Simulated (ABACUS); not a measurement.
Write the native input for ABACUS 3.10.1 that does the following.

- Task: single point
- Functional: PBE
- Potentials or basis: PseudoDojo NC SR 0.4.1 PBE standard
- Cutoff: 925 eV
- Density cutoff: 3701 eV
- Basis: plane waves
- k mesh: 7 × 7 × 6
- Occupations: fermi-dirac, width 0.05 eV
- Spin: no spin polarisation
- Radial cutoff of the potentials (pseudo_rcut): 10 bohr
- SCF threshold on the density: 1e-08
- Max SCF steps: 100
- Eigensolver: dav
- Mixing: broyden
- Mixing share: 0.7
- Symmetry key: 1
- Bands: 13

Crystal: SrAlSi.

```
CELL_PARAMETERS angstrom
4.24978 0.00000 0.00000
-2.12489 3.68042 0.00000
0.00000 0.00000 4.77950
ATOMIC_POSITIONS crystal
Sr 0.00176 0.00477 0.98907
Si 0.31594 0.65426 0.50927
Al 0.67301 0.33823 0.50769
```

The cell comes from a database or a generator and needn't be the stable form of this composition.

The cell isn't the ideal one: atoms moved at random, drawn with an rms of 0.05 Å.

These files were run (other wordings do the same):

INPUT

```
INPUT_PARAMETERS
suffix              SrAlSi
calculation         scf
basis_type          pw
pseudo_dir          ./
symmetry            1
dft_functional      pbe
ecutwfc             68
pseudo_rcut         10
nspin               1
nbands              13
ks_solver           dav
smearing_method     fd
smearing_sigma      0.00367493
scf_thr             1e-08
scf_nmax            100
mixing_type         broyden
mixing_beta         0.7
cal_force           1
cal_stress          1
kpar                4
```

STRU

```
ATOMIC_SPECIES
Sr 87.6200 Sr.upf
Si 28.0850 Si.upf
Al 26.9815 Al.upf

LATTICE_CONSTANT
1.8897261246

LATTICE_VECTORS
4.2497802178 0.0000000000 0.0000000000
-2.1248901089 3.6804176291 0.0000000000
0.0000000000 0.0000000000 4.7794960900

ATOMIC_POSITIONS
Direct

Sr
0.0
1
0.0017560000 0.0047710000 -0.0109250000 1 1 1

Si
0.0
1
0.3159380000 0.6542640000 0.5092740000 1 1 1

Al
0.0
1
0.6730100000 0.3382270000 0.5076880000 1 1 1
```

KPT

```
K_POINTS
0
Gamma
7 7 6 0 0 0
```

Potentials or basis: PseudoDojo NC SR 0.4.1 PBE standard, plane waves.

Command:

```bash
$ OMP_NUM_THREADS=1 mpirun -np 4 abacus > log
```

Results of the run:

- Pressure: 0.5 GPa
- Largest force: 0.972 eV/Å
- Band gap on the k mesh: none (metal or under the smearing width)

Wall time 26 s on 4 MPI ranks on Intel(R) Xeon(R) 6975P-C (Granite Rapids) (shared host), peak memory 0.56 GiB a rank.
